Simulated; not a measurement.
Crystal: WS2.

```
CELL_PARAMETERS angstrom
1.57900 0.91164 6.16333
-1.57900 0.91164 6.16333
0.00000 -1.82327 6.16333
ATOMIC_POSITIONS crystal
W 0.00000 0.00000 0.00000
S 0.58100 0.58100 0.58100
S 0.75030 0.75030 0.75030
```

Measurements of this composition are mostly on another form, of space group No. 194.

Base run:

- Program: an electronic-structure code
- Functional: r2SCAN
- Potentials or basis: all-electron LAPW, scalar-relativistic
- Cutoff: 265 eV (chosen from the basis error)
- Basis error allowed: 0.002 eV/atom
- k mesh: 10 × 10 × 10
- Occupations: fermi-dirac, width 0.05 eV
- Spin: no spin polarisation

Its results: band gap on the k mesh 1.18 eV, indirect (least direct gap 2.37 eV); pressure 2.6 GPa; largest force 0.621 eV/Å.

**Question.** The run is repeated on the same cell with these changes: functional from r2SCAN to PBEsol. What comes out?

**Answer.** Band gap on the k mesh 1.02 eV, indirect (least direct gap 2.23 eV); pressure -0.6 GPa; largest force 0.599 eV/Å.

r2SCAN gives the wider gap, since meta-GGAs in the generalised Kohn-Sham scheme recover part of the derivative discontinuity.

Caveats: spin-orbit coupling is left out, which moves the levels of the heavy elements.

A k mesh can miss the band edges.

Wall-clock times with 3 atoms in the input: PBEsol band structure, 83 s; r2SCAN band structure, 98 s. They ran on 2 threads of Intel Xeon at 2.5 GHz (Skylake/Cascade Lake). The times give a sense of scale, and aren't a controlled comparison. The hosts were shared, so the times are rough. The program was a development build.
